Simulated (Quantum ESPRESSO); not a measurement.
# Zr (Im-3m) in Quantum ESPRESSO: a series of runs, part 2 of 2

Quantum ESPRESSO 7.5. The steps go on from the part before.

**4. Relaxation of cell and atoms, PBEsol, target pressure 20 GPa, at which the enthalpy is minimised**

pw.in

```
&CONTROL
  calculation = 'vc-relax'
  prefix = 'pwscf'
  outdir = './tmp'
  pseudo_dir = './pseudo'
  tprnfor = .true.
  tstress = .true.
  disk_io = 'low'
  nstep = 40
  forc_conv_thr = 0.0004
  etot_conv_thr = 1d-05
/
&SYSTEM
  ibrav = 0
  nat = 1
  ntyp = 1
  ecutwfc = 63
  ecutrho = 506
  nbnd = 12
  input_dft = 'pbesol'
  occupations = 'smearing'
  smearing = 'fd'
  degauss = 0.00367493
/
&ELECTRONS
  conv_thr = 2d-10
  electron_maxstep = 120
  mixing_beta = 0.5
/
&IONS
  ion_dynamics = 'bfgs'
/
&CELL
  cell_dynamics = 'bfgs'
  press = 200
  press_conv_thr = 0.3
/
ATOMIC_SPECIES
Zr    91.2240 Zr_pbe_v1.uspp.F.UPF
CELL_PARAMETERS angstrom
  -1.8100000000    1.8100000000    1.8100000000
   1.8100000000   -1.8100000000    1.8100000000
   1.8100000000    1.8100000000   -1.8100000000
ATOMIC_POSITIONS crystal
Zr     0.0000000000    0.0000000000    0.0000000000
K_POINTS automatic
10 10 10 0 0 0
```

Launch:

```sh
> OMP_NUM_THREADS=1 pw.x -in pw.in > pw.out
```

It took 37 s on 1 thread of Intel Xeon 6975P-C (Granite Rapids), shared host; peak memory 0.15 GiB.

It converged, with:

```yaml
Free_energy: -1346.7592 eV
Relaxed_volume: 18.47 Å³/atom
Relaxed_cell: a = 2.884 Å, b = 2.884 Å, c = 2.884 Å, α = 109.47°, β = 109.47°, γ = 109.47°
Space_group_after_relaxing_to_0.05_Å: Im-3m (No. 229)
Energy_change_on_relaxing_the_enthalpy_is_what_falls: +132.7 meV/atom
Ionic_steps: 6
Pressure_after_relaxing: 20.0 GPa
Band_gap_on_the_k_mesh: none (metal or under the smearing width)
```

The path:
| step | energy change (eV) | largest force (eV/Å) | pressure (GPa) | volume (Å³) |
| --- | --- | --- | --- | --- |
| 1 | 0.0000 | 0.0000 | -7.02 | 23.72 |
| 2 | -0.0284 | 0.0000 | 5.46 | 20.60 |
| 3 | 0.2173 | 0.0000 | 25.46 | 17.87 |
| 4 | 0.1238 | 0.0000 | 19.38 | 18.54 |
| 5 | 0.1325 | 0.0000 | 19.98 | 18.47 |
| 6 | 0.1327 | 0.0000 | 20.00 | 18.47 |

Final structure:
```
Zr
1.0
    -1.66524    1.66524    1.66524
     1.66524   -1.66524    1.66524
     1.66524    1.66524   -1.66524
Zr
1
Cartesian
  0.0000 0.0000 0.0000
```

Levels at points of the mesh, in eV from the Fermi level:
| k point | band 2 | band 3 | band 4 | band 5 | band 6 | band 7 | band 8 | band 9 | band 10 | band 11 |
| --- | --- | --- | --- | --- | --- | --- | --- | --- | --- | --- |
| (0.00, 0.00, 0.00) | -25.00 | -25.00 | -25.00 | -5.53 | 1.24 | 1.24 | 1.24 | 4.41 | 4.41 | 13.13 |
| (0.00, 0.00, -0.50) | -26.97 | -25.60 | -25.03 | -3.46 | -1.13 | 2.94 | 4.57 | 5.43 | 8.35 | 10.87 |
| (-0.50, -0.50, -0.50) | -26.31 | -26.31 | -26.31 | -3.61 | -3.61 | 7.37 | 7.37 | 7.37 | 9.44 | 9.44 |

Caveat: the potentials were made for another functional, which shifts forces and pressure; the volume moved by over 15 % at a fixed basis, so the end points are rough.

**5. Relaxation of cell and atoms, PBEsol, target pressure 30 GPa, at which the enthalpy is minimised**

pw.in, as its differences from that of step 4:

```diff
@@ -34,3 +34,3 @@
   cell_dynamics = 'bfgs'
-  press = 200
+  press = 300
   press_conv_thr = 0.3
```

Potentials or basis: SSSP 1.3 efficiency PBE.

Launch:

```sh
> OMP_NUM_THREADS=1 pw.x -in pw.in > pw.out
```

pw.out:

```text
This program is part of the open-source Quantum ESPRESSO suite
     for quantum simulation of materials; please cite
         "P. Giannozzi et al., J. Phys.:Condens. Matter 21 395502 (2009);
         "P. Giannozzi et al., J. Phys.:Condens. Matter 29 465901 (2017);
         "P. Giannozzi et al., J. Chem. Phys. 152 154105 (2020);
     in publications or presentations arising from this work. More details at

     IMPORTANT: XC functional enforced from input :
     Exchange-correlation= PBESOL
                           (   1   4  10   8   0   0   0)
     Any further DFT definition will be discarded
     Please, verify this is what you really want

     Message from routine setup:
     using ibrav=0 with symmetry is DISCOURAGED, use correct ibrav instead

     G-vector sticks info
     --------------------
     sticks:   dense  smooth     PW     G-vecs:    dense   smooth      PW
     Sum        1335     657    233                30765    10833    2315

     Using Slab Decomposition

     bravais-lattice index     =            0
     lattice parameter (alat)  =       5.9243  a.u.
     unit-cell volume          =     160.0635 (a.u.)^3
[... 2284 lines left out ...]
        k(    5) = (   0.3838504   0.3838504   0.0000000), wk =   0.0240000
        k(    6) = (  -0.4798130  -0.4798130   0.0000000), wk =   0.0120000
[... 39 lines left out ...]
        k(   46) = (  -0.9596259  -0.0959626  -0.0959626), wk =   0.0240000
        k(   47) = (  -0.9596259  -0.9596259  -0.9596259), wk =   0.0020000

     Dense  grid:    22663 G-vectors     FFT dimensions: (  40,  40,  40)

     Smooth grid:     7935 G-vectors     FFT dimensions: (  27,  27,  27)

     Initial potential from superposition of free atoms

     starting charge      11.9979, renormalised to      12.0000

     negative rho (up, down):  5.967E-02 0.000E+00
     Starting wfcs are   13 randomized atomic wfcs

     Self-consistent Calculation

     iteration #  1     ecut=    63.00 Ry     beta= 0.50
     Davidson diagonalization with overlap
     c_bands:  1 eigenvalues not converged
     c_bands:  1 eigenvalues not converged
     c_bands:  1 eigenvalues not converged
     c_bands:  1 eigenvalues not converged
     ethr =  1.00E-06,  avg # of iterations = 11.9
[... 328 lines left out ...]
     negative rho (up, down):  6.024E-02 0.000E+00
          total   stress  (Ry/bohr**3)                   (kbar)     P=      299.68
   0.00203717  -0.00000000  -0.00000000          299.68       -0.00       -0.00
  -0.00000000   0.00203717  -0.00000000           -0.00      299.68       -0.00
  -0.00000000  -0.00000000   0.00203717           -0.00       -0.00      299.68

=------------------------------------------------------------------------------=
   JOB DONE.
=------------------------------------------------------------------------------=
```

Run time: 37 s. Hardware: 1 thread of Intel Xeon 6975P-C (Granite Rapids), shared host; peak memory 0.15 GiB.

Results:

```
Free energy                                            : -1346.5986 eV
Relaxed volume                                         : 17.43 Å³/atom
Relaxed cell                                           : a = 2.829 Å, b = 2.829 Å, c = 2.829 Å, α = 109.47°, β = 109.47°, γ = 109.47°
Space group after relaxing (to 0.05 Å)                 : Im-3m (No. 229)
Energy change on relaxing (the enthalpy is what falls) : +293.3 meV/atom
Ionic steps                                            : 6
Pressure after relaxing                                : 30.0 GPa
Band gap on the k mesh                                 : none (metal or under the smearing width)
```

The path:
```
step  energy change (eV)  largest force (eV/Å)  pressure (GPa)  volume (Å³)
   1              0.0000                0.0000           -7.02        23.72
   2              0.0294                0.0000           11.93        19.52
   3              0.4461                0.0000           38.39        16.72
   4              0.2787                0.0000           29.14        17.51
   5              0.2929                0.0000           29.97        17.44
   6              0.2933                0.0000           30.00        17.43
```

Final structure:
```
Zr
1.0
    -1.63346    1.63346    1.63346
     1.63346   -1.63346    1.63346
     1.63346    1.63346   -1.63346
Zr
1
Direct
  0.00000 0.00000 0.00000
```

Caveat: the potentials were made for another functional, which shifts forces and pressure; the volume moved by over 15 % at a fixed basis, so the end points are rough.

**6. Summary**

```csv
cell,gap on the mesh (eV),pressure (GPa)
relaxed to 5 GPa,none,5.0
relaxed to 10 GPa,none,10.0
relaxed to 20 GPa,none,20.0
relaxed to 30 GPa,none,30.0
```

Alike in all rows: task relaxation of cell and atoms; level PBEsol; potentials or basis SSSP 1.3 efficiency PBE; no spin polarisation; k mesh 10 × 10 × 10; cutoff (eV) 857; smearing fermi-dirac 0.05 eV.

Caveats: the potentials were made for another functional, which shifts forces and pressure; the volume moved by over 15 % at a fixed basis, so the end points are rough (some runs).

Absolute energies hang on the potentials; compare differences alone.
